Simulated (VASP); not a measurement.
# MgB2H8 (I-4m2) in VASP: further runs, part 2 of 3

VASP 6.6.1.

### 3 Electric field gradients, r2SCAN

POSCAR reads:

```
MgB2H8
1.0
   -4.1216680000      4.1216680000      5.0276680000
    4.1216680000     -4.1216680000      5.0276680000
    4.1216680000      4.1216680000     -5.0276680000
Mg B H
2 4 16
Direct
    0.2500000000      0.7500000000      0.5000000000
    0.0000000000      0.0000000000      0.0000000000
    0.6188720000      0.8494645000      0.7694075000
    0.0800570000      0.8494645000      0.2305925000
    0.1505355000      0.3811280000      0.2305925000
    0.1505355000      0.9199430000      0.7694075000
    0.4799360000      0.7285950000      0.7513410000
    0.9772540000      0.7285950000      0.2486590000
    0.2714050000      0.5200640000      0.2486590000
    0.2714050000      0.0227460000      0.7513410000
    0.2721660000      0.9149580000      0.3572080000
    0.5577500000      0.9149580000      0.6427920000
    0.0850420000      0.7278340000      0.6427920000
    0.0850420000      0.4422500000      0.3572080000
    0.7182050000      0.0021820000      0.9670130000
    0.0351690000      0.7511920000      0.0329870000
    0.0351690000      0.0021820000      0.2839770000
    0.7182050000      0.7511920000      0.7160230000
    0.2488080000      0.2817950000      0.2839770000
    0.9978180000      0.9648310000      0.7160230000
    0.2488080000      0.9648310000      0.9670130000
    0.9978180000      0.2817950000      0.0329870000
```

INCAR.step1 reads:

```
PREC = Accurate ; ENCUT = 520
ISMEAR = -1 ; SIGMA = 0.02
LREAL = Auto ; LASPH = True
NELM = 100 ; NBANDS = 33
GGA = PE ; ALGO = Normal
EDIFF = 1E-4 ; LWAVE = True
LCHARG = False
```

INCAR.step2 reads:

```
PREC = Accurate ; ENCUT = 520
EDIFF = 1E-8 ; ISMEAR = -1
SIGMA = 0.02 ; LREAL = Auto
LASPH = True ; NELM = 100
ALGO = Normal ; ISIF = 2
LWAVE = False ; LCHARG = False
METAGGA = R2SCAN ; LMIXTAU = True
LEFG = True ; NBANDS = 33
ISTART = 1
```

KPOINTS reads:

```
Automatic mesh
0
Gamma
  5 5 5
```

Potentials or basis: VASP PAW PBE potentials, release 64 (Mg, B, H).

Command:

```console
cat potpaw_PBE.64/Mg/POTCAR potpaw_PBE.64/B/POTCAR potpaw_PBE.64/H/POTCAR > POTCAR
cp INCAR.step1 INCAR
mpirun -np 1 vasp_std > vasp.out
cp INCAR.step2 INCAR
mpirun -np 1 vasp_std > vasp.out
```

OUTCAR:

```text
PREC = Accurate
   ENCUT = 520
   EDIFF = 1E-8
   ISMEAR = -1
   LREAL = Auto
   LASPH = True
   NELM = 100
   ISIF = 2
   METAGGA = R2SCAN
   ISTART = 1

 ion  position               nearest neighbor table
   1  0.250  0.750  0.500-  11 2.03  12 2.03  13 2.03  14 2.03   8 2.08  10 2.08   9 2.08   7 2.08
                             3 2.44   5 2.44   4 2.44   6 2.44
   2  0.000  0.000  0.000-  16 2.08  21 2.08  18 2.08  19 2.08  20 2.08  17 2.08  15 2.08  22 2.08
                             4 2.43   6 2.43   5 2.43   3 2.43
   3  0.619  0.849  0.769-  18 1.22  15 1.22   7 1.22  12 1.23   2 2.43   1 2.44
   4  0.080  0.849  0.231-  17 1.22  16 1.22   8 1.22  11 1.23   2 2.43   1 2.44
   5  0.151  0.381  0.231-  19 1.22  22 1.22   9 1.22  14 1.23   2 2.43   1 2.44
   6  0.151  0.920  0.769-  20 1.22  21 1.22  10 1.22  13 1.23   2 2.43   1 2.44
   7  0.480  0.729  0.751-   3 1.22   1 2.08
   8  0.977  0.729  0.249-   4 1.22   1 2.08
   9  0.271  0.520  0.249-   5 1.22   1 2.08
  10  0.271  0.023  0.751-   6 1.22   1 2.08
  11  0.272  0.915  0.357-   4 1.23   1 2.03
  12  0.558  0.915  0.643-   3 1.23   1 2.03
[... 8 lines left out ...]
  21  0.249  0.965  0.967-   6 1.22   2 2.08
  22  0.998  0.282  0.033-   5 1.22   2 2.08

  LATTYP: Found a body centered tetragonal cell.
 ALAT       =     8.2433360000
 C/A-ratio  =     1.2198139200

  Lattice vectors:

 A1 = (  -4.1216680000,   4.1216680000,   5.0276680000)
 A2 = (   4.1216680000,  -4.1216680000,   5.0276680000)
 A3 = (   4.1216680000,   4.1216680000,  -5.0276680000)

Analysis of symmetry for initial positions (statically):
=====================================================================
 Subroutine PRICEL returns:
 Original cell was already a primitive cell.

 Routine SETGRP: Setting up the symmetry group for a
 body centered tetragonal supercell.

 Subroutine GETGRP returns: Found  8 space group operations
 (whereof  8 operations were pure point group operations)
 out of a pool of 16 trial point group operations.

The static configuration has the point symmetry D_2d.

Analysis of symmetry for dynamics (positions and initial velocities):
=====================================================================
 Subroutine PRICEL returns:
 Original cell was already a primitive cell.

 Routine SETGRP: Setting up the symmetry group for a
 body centered tetragonal supercell.

 Subroutine GETGRP returns: Found  8 space group operations
 (whereof  8 operations were pure point group operations)
 out of a pool of 16 trial point group operations.

The dynamic configuration has the point symmetry D_2d.

 Subroutine INISYM returns: Found  8 space group operations
 (whereof  8 operations are pure point group operations),
 and found     1 'primitive' translations

----------------------------------------------------------------------------------------

                                     Primitive cell

  volume of cell :     341.6431

  direct lattice vectors                    reciprocal lattice vectors
    -4.121668000  4.121668000  5.027668000     0.000000000  0.121310110  0.099449685
[... 153 lines left out ...]
 maximum number of plane-waves:      9255
 NGX is ok and might be reduce to    60
   NGX = 29   NGY = 29   NGZ = 29

 number of electron      31.9999997 magnetization

 Free energy of the ion-electron system (eV)
  ---------------------------------------------------
  ext. energy  EPLUGINS =         0.00000000
  ---------------------------------------------------
  free energy    TOTEN  =       -98.49145732 eV

  energy without entropy =      -98.49145732  energy(sigma->0) =      -98.49145732

 E-fermi :  -5.2963     XC(G=0):  -5.1793

 val. band max:       -5.7724066655   @ k =   0.0000   0.0000   0.0000
 cond. band min:       1.6262542805   @ k =   0.0000   0.0000   0.0000
 fundamental gap:      7.3986609459
 Fermi energy:        -5.2963204382

 k-point     1 :       0.0000    0.0000    0.0000
  band No.  band energies     occupation
      1     -12.9579      2.00000
      2     -11.9055      2.00000
      3     -11.9055      2.00000
      4     -11.7948      2.00000
      5      -8.7125      2.00000
      6      -7.5437      2.00000
[... 547 lines left out ...]
     27       4.6286      0.00000
     28       4.6286      0.00000
 [bands above 28 left out]

------------------------ aborting loop because EDIFF is reached ----------------------------------------

  FORCE on cell =-STRESS in cart. coord.  units (eV):
  Direction    XX          YY          ZZ          XY          YZ          ZX
  --------------------------------------------------------------------------------------
  -------------------------------------------------------------------------------------
  Total       -2.0409856     -2.0409856     -1.9601218      0.0000000      0.0000000      0.0000000
  in kB       -9.5714545     -9.5714545     -9.1922334      0.0000000      0.0000000      0.0000000
  external PRESSURE =      -9.4450474 kB  Pullay stress =       0.0000000 kB

 VOLUME and BASIS-vectors are now :
 -----------------------------------------------------------------------------
  energy-cutoff  :      520.00
  volume of cell :      341.64
      direct lattice vectors                 reciprocal lattice vectors
    -4.121668000  4.121668000  5.027668000     0.000000000  0.121310110  0.099449685
     4.121668000 -4.121668000  5.027668000     0.121310110  0.000000000  0.099449685
     4.121668000  4.121668000 -5.027668000     0.121310110  0.121310110  0.000000000

 POSITION                                       TOTAL-FORCE (eV/Angst)
 -----------------------------------------------------------------------------------
      4.12167      0.00000      2.51383         0.000000      0.000000     -0.000000
      0.00000      0.00000      0.00000         0.000000      0.000000     -0.000000
      4.12167      2.22082      3.51398        -0.000000     -0.067292      0.009115
      4.12167     -2.22082      3.51398         0.000000      0.067292      0.009115
      1.90085      0.00000      1.51369         0.067292      0.000000     -0.009115
      6.34248     -0.00000      1.51369        -0.067292      0.000000     -0.009115
[... 14 lines left out ...]
      6.93692      1.03450      1.23995        -0.014551     -0.086816     -0.012889
     -2.81525      3.08717      6.26762         0.014551      0.086816     -0.012889
 -----------------------------------------------------------------------------------
    total drift:                               -0.000001      0.000001     -0.000000

  FREE ENERGIE OF THE ION-ELECTRON SYSTEM (eV)
  ---------------------------------------------------
  free  energy   TOTEN  =       -98.4914573203 eV

  energy  without entropy=      -98.4914573203  energy(sigma->0) =      -98.49145732

 Electric field gradients (V/A^2)
---------------------------------------------------------------------
 ion       V_xx      V_yy      V_zz      V_xy      V_xz      V_yz
---------------------------------------------------------------------
   1      -2.135    -2.135     4.270    -0.000    -0.000    -0.000
   2       2.389     2.389    -4.778     0.000     0.000     0.000
   3      -2.128     2.942    -0.815    -0.000    -0.000     0.222
   4      -2.128     2.942    -0.815     0.000    -0.000    -0.222
   5       2.942    -2.128    -0.815    -0.000     0.222    -0.000
   6       2.942    -2.128    -0.815     0.000    -0.222    -0.000
[... 14 lines left out ...]
  21      -1.471     8.922    -7.451    10.453    -4.895    -4.705
  22      -1.471     8.922    -7.451    10.454     4.894     4.704
---------------------------------------------------------------------

 Electric field gradients after diagonalization (V/A^2)
 (convention: |V_zz| > |V_xx| > |V_yy|)
----------------------------------------------------------------------
 ion       V_xx      V_yy      V_zz     asymmetry (V_yy - V_xx)/ V_zz
----------------------------------------------------------------------
   1      -2.135    -2.135     4.270       0.000
   2       2.389     2.389    -4.778       0.000
   3      -2.128    -0.828     2.956       0.440
   4      -2.128    -0.828     2.956       0.440
   5      -2.128    -0.828     2.956       0.440
   6      -2.128    -0.828     2.956       0.440
[... 14 lines left out ...]
  21     -10.324    -6.841    17.165       0.203
  22     -10.324    -6.841    17.165       0.203
----------------------------------------------------------------------

           NMR quadrupolar parameters

 Cq : quadrupolar parameter    Cq=e*Q*V_zz/h
 eta: asymmetry parameters     (V_yy - V_xx)/ V_zz
 Q  : nuclear electric quadrupole moment in mb (millibarn)
----------------------------------------------------------------------
 ion       Cq(MHz)       eta       Q (mb)
----------------------------------------------------------------------
   1       0.010       0.000       1.000
   2      -0.012       0.000       1.000
   3       0.007       0.440       1.000
   4       0.007       0.440       1.000
   5       0.007       0.440       1.000
   6       0.007       0.440       1.000
[... 14 lines left out ...]
  21       0.042       0.203       1.000
  22       0.042       0.203       1.000
----------------------------------------------------------------------
```

Run time: 11 min. Hardware: 1 thread of Intel Xeon 6975P-C (Granite Rapids), shared host; peak memory 0.61 GiB.

Results:

* Free energy: -98.4915 eV
* Pressure: -0.9 GPa
* Largest force: 0.158 eV/Å
* Band gap on the k mesh: 7.40 eV, direct

Forces on the atoms (eV/Å):
```
Mg   0.000  0.000  0.000
Mg   0.000  0.000  0.000
B    0.000 -0.067  0.009
B    0.000  0.067  0.009
B    0.067  0.000 -0.009
B   -0.067  0.000 -0.009
H    0.000 -0.030  0.103
H    0.000  0.030  0.103
H    0.030  0.000 -0.103
H   -0.030  0.000 -0.103
H    0.000 -0.111 -0.113
H    0.000  0.111 -0.113
H    0.111  0.000  0.113
H   -0.111  0.000  0.113
H   -0.087 -0.015  0.013
H    0.087  0.015  0.013
H   -0.087  0.015  0.013
H    0.087 -0.015  0.013
H    0.015 -0.087 -0.013
H   -0.015  0.087 -0.013
H   -0.015 -0.087 -0.013
H    0.015  0.087 -0.013
```

Electric field gradients, principal values (V/Å²):
| atom | Vxx | Vyy | Vzz |
| --- | --- | --- | --- |
| 1 Mg | -2.135 | -2.135 | 4.270 |
| 2 Mg | 2.389 | 2.389 | -4.778 |
| 3 B | -0.828 | -2.128 | 2.956 |
| 4 B | -0.828 | -2.128 | 2.956 |
| 5 B | -0.828 | -2.128 | 2.956 |
| 6 B | -0.828 | -2.128 | 2.956 |
| 7 H | -6.757 | -10.423 | 17.180 |
| 8 H | -6.757 | -10.423 | 17.180 |
| 9 H | -6.757 | -10.423 | 17.180 |
| 10 H | -6.757 | -10.423 | 17.180 |
| 11 H | -6.142 | -10.181 | 16.322 |
| 12 H | -6.142 | -10.181 | 16.322 |
| 13 H | -6.142 | -10.181 | 16.322 |
| 14 H | -6.142 | -10.181 | 16.322 |
| 15 H | -6.841 | -10.324 | 17.165 |
| 16 H | -6.841 | -10.324 | 17.165 |
| 17 H | -6.841 | -10.324 | 17.165 |
| 18 H | -6.841 | -10.324 | 17.165 |
| 19 H | -6.841 | -10.324 | 17.165 |
| 20 H | -6.841 | -10.324 | 17.165 |
| 21 H | -6.841 | -10.324 | 17.165 |
| 22 H | -6.841 | -10.324 | 17.165 |

Caveat: the PAW data sets were made with another functional, which shifts forces and pressure a little; an odd mesh through Γ misses points on the zone boundary, where band edges often lie.

(Part 2 of 3 ends here.)
